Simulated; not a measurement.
## CrB: how the free axis answers a strain

CrB, Cmcm, a = 2.904 Å, b = 7.795 Å, c = 2.901 Å. The structure is a COD entry; whether it is the stable form wasn't checked. The program: r2SCAN, PAW, 500 eV, Γ-centred 12×6×12 mesh on 8 atoms, Gaussian smearing 0.10 eV; no spin polarisation. Series: uniaxial strain along c, with a, b and atoms relaxed; x is the strain in per cent. y is the change of a in per cent of 2.904 Å.

| x (%) | y (%) |
| --- | --- |
| -4.0 | ? |
| -2.0 | 0.54 |
| 0.0 | 0.00 |
| 2.0 | -0.51 |
| 4.0 | -1.01 |

Q: Fit y = c1 x + c2 x² to the other rows, say what c1 measures, and predict the missing y.

A: Least squares on the rows shown. y = −0.2634 x + 0.002841 x². So −c1 = 0.263 is Poisson's ratio for this pair of axes. Along b the same runs (not shown) give 0.18. At x = -4.0 the fit asked for gives 1.10 %. The run gave 1.14 %, so the fit is 0.04 % too low, a small miss on the scale of the series. The form still works here, 33 % of the fitted range beyond its end.

Spin polarisation was left out, and a magnetic state may lie lower.

Wall times with 8 atoms in the input, where recorded: r2SCAN single point, 76 s; r2SCAN cell relaxation (4 runs), 4.9 to 7.3 min each. They ran on one thread of Arm Neoverse V1. Each time covers all that its run computed. The hosts were shared with other jobs. The program was a development build.
